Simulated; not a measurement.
Wanted: the native input for a run.

| Quantity | Value |
| --- | --- |
| Task | relaxation of cell and atoms |
| Functional | r2SCAN |
| Potentials or basis | built-in PAW |
| Cutoff | 500 eV (not typed: the program's choice for these potentials) |
| k mesh | 7 × 7 × 7 |
| Occupations | fermi-dirac, width 0.05 eV |
| Spin | collinear spin, ferromagnetic start |
| Starting moments | [0.0, 3.0, 0.0, 0.0, 0.0] μB |

Crystal: BaFeO3.

```
Ba Fe O
1.0
     4.02000    0.00000    0.00000
     0.00000    4.02000    0.00000
     0.00000    0.00000    4.02000
Ba Fe O
1 1 3
Direct
  0.00000 0.00000 0.00000
  0.50000 0.50000 0.50000
  0.50000 0.00000 0.50000
  0.00000 0.50000 0.50000
  0.50000 0.50000 0.00000
```

One way to write it, as run:

input.yaml

```yaml
crystal:
  lattice:
    - [4.02, 0.0, 0.0]
    - [0.0, 4.02, 0.0]
    - [0.0, 0.0, 4.02]
  atoms:
    - { symbol: Ba, position: [0.0, 0.0, 0.0] }
    - { symbol: Fe, position: [0.5, 0.5, 0.5], spin: 3.0 }
    - { symbol: O, position: [0.5, 0.0, 0.5] }
    - { symbol: O, position: [0.0, 0.5, 0.5] }
    - { symbol: O, position: [0.5, 0.5, 0.0] }
hamiltonian:
  xc: r2scan
  pseudopotentials: { kind: paw }
magnetization:
  spin_polarized: true
kpoints:
  mp_grid: { grid: [7, 7, 7] }
scf:
  occupations: { method: fermi_dirac, width: 0.05 }
output:
  forces: true
  stress: true
  eigenvalues: true
relax:
  f_tol: 0.01
  max_steps: 40
  cell: { stress_tol: 0.05 }
```

Potentials or basis: built-in PAW.

Launch:

```sh
$ dft run input.yaml --threads 2 --pin off --max-ram 5632MiB --backend cpu --events-out ev --progress --plain --runs-dir out
```

Results of the run:

* Relaxed volume: 12.22 Å³/atom
* Relaxed cell: a = 3.938 Å, b = 3.938 Å, c = 3.938 Å, α = 90.00°, β = 90.00°, γ = 90.00°
* Space group after relaxing (to 0.05 Å): Pm-3m (No. 221)
* Energy gained by relaxing: 21.9 meV/atom
* Ionic steps: 5
* Pressure after relaxing: 0.0 GPa
* Band gap on the k mesh: none (metal or under the smearing width)
* Net moment: 3.99 μB per cell
* Absolute moment: 4.14 μB per cell
* Site moments: Ba +0.01; Fe +3.29; O +0.14 μB

Caveat: the magnetic or orbital state may not be the lowest; the plane-wave basis is chosen anew once the cell has moved, so the energies of steps on either side of that aren't comparable; a cell with one magnetic atom can't hold antiferromagnetic order, which such compounds often take; semilocal functionals often make such compounds metallic where correlation or magnetic order opens a gap, which also shifts bond lengths; the PAW data sets come from PBE, with cores solved anew for the run's functional, which leaves a small shift of forces and pressure.

Wall time 21 s on 2 threads of Intel(R) Xeon(R) 6975P-C (Granite Rapids), with other jobs on the host, peak memory 0.6 GiB.
